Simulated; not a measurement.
**SnIr: settings compared**

Input:

```yaml
crystal:
  lattice:
    - [3.98337217, 0.0, 0.0]
    - [-1.99168609, 3.44970038, 0.0]
    - [0.0, 0.0, 5.56070748]
  atoms:
    - { symbol: Sn, position: [0.3333, 0.6667, 0.25] }
    - { symbol: Sn, position: [0.6666, 0.3333, 0.75] }
    - { symbol: Ir, position: [0.0, 0.0, 0.0] }
    - { symbol: Ir, position: [0.0, 0.0, 0.5] }
  symmetry: { tolerance: 0.0003 }
kpoints:
  mp_grid: { grid: [5, 5, 3], shift: [0, 0, 0] }
magnetization:
  spin_polarized: false
scf:
  occupations: { method: fermi_dirac, width: 0.0593 }
hamiltonian:
  pseudopotentials: { kind: paw }
  xc: pbe
basis:
  ecutwfc: 420
output:
  forces: true
  stress: true
  eigenvalues: true
relax:
  max_steps: 40
  cell: {}
```

Run with:

```bash
dft run input.yaml --threads 1 --pin off --max-ram 2560MiB --backend cpu --events-out ev --progress --plain --runs-dir out
```

Origin of the cell: a database entry, scaled a little.

Output of this run (shortened):

```
Warning: the atoms were moved onto the symmetric positions of the space group found under crystal.symmetry.tolerance 3.0e-4 (fractional; no operation is sought that the atoms, as they stand i […]
Pseudopotentials: kind: paw
Pseudopotential: Sn, paw, valence charge 14, recommended cutoff 420 eV (normal), Sn.paw
Pseudopotential: Ir, paw, valence charge 17, recommended cutoff 420 eV (normal), Ir.paw
Functional definition: PBE
  exchange = pbe_x(kappa = kappa, mu = beta*pi^2/3)
  correlation = pbe_c(beta = beta)
Crystal: 4 atoms, lattice volume = 76.412 Å³
Basis set: ecut = 420 eV, 1519 PW (Γ), exchange–correlation on 54×54×80 points (8 copies of the dense FFT grid, shifted against one another)
Bands: 38, of which v1, the nominal top of the filled ones, is band 31 counted from 1 (30 counted from 0)
Symmetry: 24 space group operations
Space group: P63/mmc (ITA 194), of the structure as read, at distance tolerance 1.3e-3 Å
[… 5 lines left out …]
Initial density: superposition of atomic densities (neutral atoms: chi_scale 0, normalization atom), corrected by the library's trained network
Functional: x = pbe(κ = 0.804, μ = 0.219515), c = pbe(β = 0.066725)
SCF iter   1: F=—  HF=-35919.689103 eV  Δρ=3.91e-3  dr2=1.31e-2
SCF iter   2: F=—  HF=-35919.687796 eV  Δρ=2.01e-3  dr2=3.79e-3  defer=5
SCF iter   3: F=—  HF=-35919.687366 eV  Δρ=3.00e-4  dr2=1.08e-4  defer=5
SCF iter   4: F=—  HF=-35919.687339 eV  Δρ=6.19e-5  dr2=4.35e-6  defer=5
SCF iter   5: F=—  HF=-35919.687345 eV  Δρ=1.46e-5  dr2=1.34e-7  defer=5
SCF iter   6: F=-35919.687345 eV  HF=-35919.687345 eV  Δρ=2.85e-6  dr2=7.83e-9
relax step   1: F+E_penalty+E_count = -35919.687345 eV  Δ(F+E_penalty+E_count) = +0.000e0 eV  max|allowed force component| = 1.937e-17 eV/Å  Δτ_max = 0.0000 Å  P = +7.739 GPa  Ω = 76.412 Å³ […]
relax step   2: F+E_penalty+E_count = -35919.686577 eV  Δ(F+E_penalty+E_count) = +7.675e-4 eV  max|allowed force component| = 2.891e-18 eV/Å  Δτ_max = 0.0000 Å  P = -6.547 GPa  Ω = 83.636 Å³ […]
relax step   3: F+E_penalty+E_count = -35919.773653 eV  Δ(F+E_penalty+E_count) = -8.708e-2 eV  max|allowed force component| = 2.486e-17 eV/Å  Δτ_max = 0.0000 Å  P = -0.679 GPa  Ω = 80.119 Å³ […]
relax step   4: F+E_penalty+E_count = -35919.774700 eV  Δ(F+E_penalty+E_count) = -1.047e-3 eV  max|allowed force component| = 1.388e-17 eV/Å  Δτ_max = 0.0000 Å  P = -0.013 GPa  Ω = 79.781 Å³ […]
relax step   5: F+E_penalty+E_count = -35919.776846 eV  Δ(F+E_penalty+E_count) = -2.146e-3 eV  max|allowed force component| = 1.214e-17 eV/Å  Δτ_max = 0.0000 Å  P = -0.033 GPa  Ω = 79.781 Å³  stress off target by 3.82e-2 GPa […]
SCF 5 converged in 6 iterations: F = -35919.776846 eV  dr2 = 4.86e-12
basis re-selected at this cell: Δ(F+E_penalty+E_count) = -2.146e-3 eV, ΔP = -0.020 GPa vs the last step (what re-selecting the basis moved, of the pressure what is left beyond the Pulay corre […]
SCF converged after 6 iterations
Free energy (F): -35919.776846 eV
Harris-Foulkes:  -35919.776846 eV  (|F-HF|=7.28e-12)
Internal energy: -35919.740477 eV  (E = F + TS)
E sigma→0 (E₀):  -35919.758661 eV
Entropy (-TS):   -0.036369 eV (-9.092 meV/atom)
Fermi energy:    15.739061 eV
--- Per-component energies (eV) ---
  E_band       = -473.616379
  E_kinetic    = 1626.156760
  E_local      = -4609.196043  (includes V_loc(G=0)·N_el)
  E_nonlocal   = 85.438661
  E_hartree    = 2201.838947
  E_xc         = -1299.690429
  E_vxc        = -791.196283  (∫ρ·V_xc dr)
  E_paw        = -26728.577542  (= ΣΔE_a)
  E_vpaw       = -1188.497392  (= ΣTr[D̂ρ^β])
  E_aug_tail   = 0.000132  (compensation charges beyond the density's cutoff)
  E_ewald      = -7195.710963
  E_smearing   = -0.036369  (= −TS)
  Σ components = -35919.776846   (vs F -35919.776846, Δ=0.00e0)
--- Forces (eV/Å), atoms counted from 1 ---
  atom   1  Sn     0.000000    -0.000000    -0.000000
  atom   2  Sn    -0.000000     0.000000     0.000000
  atom   3  Ir    -0.000000     0.000000    -0.000000
  atom   4  Ir     0.000000     0.000000     0.000000
  max |Σ_I F_I| component: 9.25e-18 eV/Å
--- Stress (GPa, compression-positive) ---
       -0.038224       0.000000      -0.000000
        0.000000      -0.038224      -0.000000
       -0.000000      -0.000000      -0.023039
  P = ⅓ Tr σ = -0.0332 GPa (-0.332 kbar)
--- Relaxed structure (4 steps of the walk, 4 accepted, 1 SCFs on fresh bases) ---
  F+E_penalty+E_count = -35919.776846 eV   max|allowed force component| = 1.214e-17 eV/Å   (the final SCF, on the basis selected at the relaxed cell)
  cell:  # Å, volume = 79.7813 Å³
    - [4.015646, 2.910e-9, 2.615e-18]
    - [-2.007823, 3.477651, -1.307e-18]
    - [3.650e-18, 0.0, 5.712938]
  atoms:
    - { symbol: Sn, position: [0.333333, 0.666667, 0.250000] }
    - { symbol: Sn, position: [0.666667, 0.333333, 0.750000] }
    - { symbol: Ir, position: [-1.387e-17, 0.0, 0.0] }
    - { symbol: Ir, position: [-1.387e-17, 0.0, 0.500000] }
```

The same input was run again with these changes:

1. `hamiltonian.dispersion` default → d4
2. `scf.occupations.method` fermi_dirac → gaussian; `scf.occupations.width` 0.0593 → 0.1; `scf.n_extra_bands` default → 16
3. `scf.lower_state_search` default → light
4. `scf.eigensolver.kind` default → davidson; `basis.precision` default → f64

```tsv
run	end	SCF iterations	volume (Å³/atom)	max force component (eV/Å)	moment (μB)	ΔE(σ→0) (meV/atom)
base	converged	30	19.95	0.000	–	0
1	converged	33	19.34	0.000	–	–
2	converged	36	19.94	0.000	–	0.87
3	converged	30	19.95	0.000	–	0.00
4	converged	31	19.95	0.000	–	0.00
```

Energies are compared only where functional, datasets, charge and starting cell are the same.

Caveats of the base run: no moments, though an odd count or open d shells may carry them; no spin-orbit coupling, though heavy elements are present; the k mesh is coarse if the cell is a metal; the relaxation held the start's symmetry, so the end may be a saddle point.

The base run ran for 4.8 s of wall time on 1 CPU thread(s) of a shared host, from the program's own first density.
